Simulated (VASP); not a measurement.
# TaP (I4_1md) in VASP: a series of runs, part 2 of 2

VASP 6.6.1. Earlier steps stand in the parts before.

## Step 4: Relaxation of cell and atoms, PBE

INCAR reads:

```
SYSTEM = TaP
PREC     = Accurate       ! precision mode
ENCUT    = 600            ! plane-wave cutoff, eV
EDIFF    = 1E-7           ! SCF threshold, eV
ISMEAR   = -1             ! smearing method
SIGMA    = 0.05           ! smearing width, eV
LREAL    = .False.        ! projectors in reciprocal space
LASPH    = .True.         ! aspherical terms in the spheres
NELM     = 80             ! most SCF steps
ALGO     = Normal         ! electronic algorithm
ISIF     = 3              ! what is computed and relaxed
LWAVE    = .False.        ! write WAVECAR
LCHARG   = .False.        ! write CHGCAR
GGA      = PE             ! functional
IBRION   = 2              ! ionic algorithm
NSW      = 40             ! ionic steps
EDIFFG   = -0.005         ! ionic threshold
```

KPOINTS reads:

```
regular mesh
0
Gamma
  11 11 11
  0 0 0
```

POSCAR reads:

```
TaP
1.0
   -1.6624996000      1.6624996000      5.7006965200
    1.6624996000     -1.6624996000      5.7006965200
    1.6624996000      1.6624996000     -5.7006965200
Ta P
2 2
Direct
    0.7495844200      0.7495844200      0.0000000000
    0.4995844200      0.9995844200      0.5000000000
    0.1664175700      0.1664175700      0.0000000000
    0.9164175700      0.4164175700      0.5000000000
```

Potentials or basis: VASP PAW PBE potentials, release 54 (Ta_pv, P).

Command:

```bash
> cat potpaw_PBE.54/Ta_pv/POTCAR potpaw_PBE.54/P/POTCAR > POTCAR
> mpirun -np 1 vasp_std > vasp.out
```

OUTCAR:

```text
SYSTEM = TaP
   PREC = Accurate
   ENCUT = 600
   EDIFF = 1E-7
   ISMEAR = -1
   LREAL = .False.
   LASPH = .True.
   NELM = 80
   ISIF = 3
   GGA = PE
   IBRION = 2
   NSW = 40
   EDIFFG = -0.005

 ion  position               nearest neighbor table
   1  0.750  0.750  0.000-   4 2.53   4 2.53   3 2.54   3 2.54   3 2.54   3 2.54   2 3.30   2 3.30
                             2 3.30   2 3.30
   2  0.500  1.000  0.500-   3 2.53   3 2.53   4 2.54   4 2.54   4 2.54   4 2.54   1 3.30   1 3.30
                             1 3.30   1 3.30
   3  0.166  0.166  0.000-   2 2.53   2 2.53   1 2.54   1 2.54   1 2.54   1 2.54
   4  0.916  0.416  0.500-   1 2.53   1 2.53   2 2.54   2 2.54   2 2.54   2 2.54

  LATTYP: Found a body centered tetragonal cell.
 ALAT       =     3.3249992000
 C/A-ratio  =     3.4289912130

  Lattice vectors:

 A1 = (  -1.6624996000,   1.6624996000,   5.7006965200)
[... 344 lines left out ...]
  free energy    TOTEN  =       -38.18652878 eV

  energy without entropy =      -38.18249598  energy(sigma->0) =      -38.18451238

 E-fermi :   7.7765     XC(G=0): -12.1134

 val. band max:        7.7302792583   @ k =  -0.0909  -0.4545   0.0909
 cond. band min:       7.7857987166   @ k =  -0.0909  -0.4545   0.0909
 fundamental gap:      0.0555194583
 Fermi energy:         7.7764551894

 k-point     1 :       0.0000    0.0000    0.0000
  band No.  band energies     occupation
      1     -26.9795      2.00000
      2     -26.8464      2.00000
      3     -26.8464      2.00000
      4     -26.7035      2.00000
      5     -26.7035      2.00000
      6     -26.6602      2.00000
[... 541 lines left out ...]
     19      10.0241      0.00000
     20      11.1958      0.00000

 [... further k-points ...]

------------------------ aborting loop because EDIFF is reached ----------------------------------------

  FORCE on cell =-STRESS in cart. coord.  units (eV):
  Direction    XX          YY          ZZ          XY          YZ          ZX
  --------------------------------------------------------------------------------------
  -------------------------------------------------------------------------------------
  Total       -0.0021921     -0.0021921      0.0047450      0.0000000      0.0000000      0.0000000
  in kB       -0.0552576     -0.0552576      0.1196132      0.0000000      0.0000000      0.0000000
  external PRESSURE =       0.0030327 kB  Pullay stress =       0.0000000 kB
[... 19 lines left out ...]
  FREE ENERGIE OF THE ION-ELECTRON SYSTEM (eV)
  ---------------------------------------------------
  free  energy   TOTEN  =       -38.1865287842 eV

  energy  without entropy=      -38.1824959767  energy(sigma->0) =      -38.18451238

 reached required accuracy - stopping structural energy minimisation
```

CONTCAR:

```text
TaP
   1.00000000000000
    -1.6687279652742415    1.6687279652742415    5.7061086815977644
     1.6687279652742415   -1.6687279652742415    5.7061086815977644
     1.6687279652742415    1.6687279652742415   -5.7061086815977644
  Ta              P
     2     2
Direct
     0.7495010729806343    0.7495010729806343    0.0000000000000000
     0.4995010729806343    0.9995010729806343    0.5000000000000000
     0.1665009170193637    0.1665009170193637    0.0000000000000000
     0.9165009170193638    0.4165009170193637    0.5000000000000000

  0.00000000E+00  0.00000000E+00  0.00000000E+00
  0.00000000E+00  0.00000000E+00  0.00000000E+00
  0.00000000E+00  0.00000000E+00  0.00000000E+00
  0.00000000E+00  0.00000000E+00  0.00000000E+00
```

What came out:

* Free energy: -38.1865 eV
* Relaxed volume: 15.89 Å³/atom
* Relaxed cell: a = 6.175 Å, b = 6.175 Å, c = 6.175 Å, α = 148.64°, β = 148.64°, γ = 44.94°
* Space group after relaxing (to 0.05 Å): I4_1md (No. 109)
* Energy gained by relaxing: 0.8 meV/atom
* Ionic steps: 5
* Pressure after relaxing: 0.0 GPa
* Band gap on the k mesh: none (metal or under the smearing width)

Forces in eV/Å, atoms in the order of the input:
```
Ta   0.000  0.000 -0.003
Ta   0.000  0.000 -0.003
P    0.000  0.000  0.003
P    0.000  0.000  0.003
```

The path:
```csv
step,energy change (eV),largest force (eV/Å),pressure (GPa),volume (Å³)
1,0.0000,0.0121,1.84,63.02
2,0.0095,0.0088,-3.53,64.69
3,-0.0032,0.0114,-0.03,63.58
4,-0.0033,0.0059,-0.01,63.56
5,-0.0033,0.0028,0.00,63.56
```

Final structure:
```
Ta P
1.0
    -1.66873    1.66873    5.70611
     1.66873   -1.66873    5.70611
     1.66873    1.66873   -5.70611
Ta P
2 2
Cartesian
  0.0000 0.0000 8.5535
  1.6687 0.0000 5.7004
  0.0000 0.0000 1.9001
  0.0000 1.6687 4.7532
```

Levels at points of the mesh, in eV from the Fermi level:
```tsv
k point	band 13	band 14	band 15	band 16	band 17	band 18	band 19	band 20
(0.00, 0.00, 0.00)	-2.45	-1.93	-1.62	-1.62	1.04	1.98	2.59	3.20
```

The run has no spin-orbit coupling, so splittings on Ta are missing.

## Step 5: The runs side by side

```csv
task,potentials or basis,cell,cutoff (eV),smearing,gap on the mesh (eV),pressure (GPa),relaxed volume (Å³/atom),largest force (eV/Å)
single point,"VASP PAW PBE potentials, release 64 (Ta_pv, P)",as given,520,gaussian 0.029 eV,none,1.8,-,0.01
relaxation of cell and atoms,"VASP PAW PBE potentials, release 64 (Ta_pv, P_h)",relaxed,980,fermi-dirac 0.05 eV,none,0.0,15.90,0.01
relaxation of cell and atoms,"VASP PAW PBE potentials, release 54 (Ta_pv, P)",relaxed,600,fermi-dirac 0.05 eV,none,0.0,15.89,-
```

Alike in all rows: level PBE; no spin polarisation; k mesh 11 × 11 × 11.

Total energies depend on the potentials used, so only differences within one code and one set of settings carry meaning.
